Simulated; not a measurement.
**Calculated electric field gradients for BaSr3Ti4O12**

The cell is a Materials Project structure (computed, not necessarily an observed phase), taken as it stands.

Space group P4/mmm (No. 123); a = 3.9684, c = 15.8764 Å.

| site | Wyckoff | site symmetry | x | y | z |
| --- | --- | --- | --- | --- | --- |
| Ba | 1a | 4/mmm | 0.0000 | 0.0000 | 0.0000 |
| Sr2 | 2g | 4mm | 0.0000 | 0.0000 | 0.2509 |
| Sr3 | 1b | 4/mmm | 0.0000 | 0.0000 | 0.5000 |
| Ti5 | 2h | 4mm | 0.5000 | 0.5000 | 0.1282 |
| Ti6 | 2h | 4mm | 0.5000 | 0.5000 | 0.3754 |
| O9 | 4i | 2mm. | 0.0000 | 0.5000 | 0.1297 |
| O10 | 4i | 2mm. | 0.0000 | 0.5000 | 0.3752 |
| O13 | 1c | 4/mmm | 0.5000 | 0.5000 | 0.0000 |
| O14 | 2h | 4mm | 0.5000 | 0.5000 | 0.2514 |
| O15 | 1d | 4/mmm | 0.5000 | 0.5000 | 0.5000 |

One atom of each set is listed.

Level of theory: DFT, r2SCAN, plane waves and PAW (field gradients read without the response of the frozen cores, which leaves them typically 4 to 6 % off), scalar-relativistic, 500 eV cutoff, Γ-centred 6×6×2 k-points, Fermi–Dirac smearing 0.02 eV.

Conventions: |V_zz| ≥ |V_yy| ≥ |V_xx|, η = (V_xx − V_yy)/V_zz, C_Q = eQV_zz/h. ν_Q = 3|C_Q|/[2I(2I − 1)].

135Ba: I = 3/2, Q = 153.0 mb; 87Sr: I = 9/2, Q = 305.0 mb; 47Ti: I = 5/2, Q = 302.0 mb; ¹⁷O: I = 5/2, Q = -25.58 mb. Nuclear quadrupole moments: year-2017 set (Pyykkö).

(1) Which values are expected at the nuclei?

Answers

(1) 

| site | atoms | first shell | C_Q (MHz) | η | ν_Q (MHz) |
| --- | --- | --- | --- | --- | --- |
| Ba | 1 | 12 O at 2.81–2.86 Å | 4.10 | 0.00 | 2.05 |
| Sr2 | 2 | 12 O at 2.76–2.81 Å | -1.72 | 0.00 | 0.072 |
| Sr3 | 1 | 12 O at 2.80–2.81 Å | -0.392 | 0.00 | 0.016 |
| Ti5 | 2 | 6 O at 1.96–2.03 Å | 3.07 | 0.00 | 0.461 |
| Ti6 | 2 | 6 O at 1.97–1.98 Å | -3.12 | 0.00 | 0.468 |
| O9 | 4 | 2 Ti at 1.98 Å, angle 179°; also 2 Sr at 2.76 Å, 2 Ba at 2.86 Å | -1.51 | 0.05 | 0.227 |
| O10 | 4 | 2 Ti at 1.98 Å, angle 180°; also 4 Sr at 2.80 Å | -1.36 | 0.05 | 0.204 |
| O13 | 1 | 2 Ti at 2.03 Å, angle 180°; also 4 Ba at 2.81 Å | -1.88 | 0.00 | 0.282 |
| O14 | 2 | 2 Ti at 1.96–1.97 Å, angle 180°; also 4 Sr at 2.81 Å | -1.39 | 0.00 | 0.208 |
| O15 | 1 | 2 Ti at 1.98 Å, angle 180°; also 4 Sr at 2.81 Å | -1.23 | 0.00 | 0.185 |

An axis of threefold or higher order runs through Ba, Sr2, Sr3, Ti5, Ti6 and O13 and others, so V_zz lies along it and η is zero. At O9 and O10 V_zz points along the line of its two bonds (within 1°) in each case.

At this cell the r2SCAN pressure is -5 GPa, so with r2SCAN the cell would shrink if it were relaxed. The entry's cell may itself be off. Without spin–orbit coupling (the program notes it for Ba and Sr) the gradients can shift by some per cent, and by up to a factor of two, as the program warns.

The run behind this (20 atoms in its input) took 75 s on one thread of Intel Xeon Platinum 8259CL (Skylake/Cascade Lake), with a peak memory of 1.2 GiB. Command: `dft run input.yaml --threads 1 --pin off --max-ram 3072MiB --backend cpu --events-out ev --progress --plain --runs-dir out`. The host was shared with other jobs. The program was a development build.
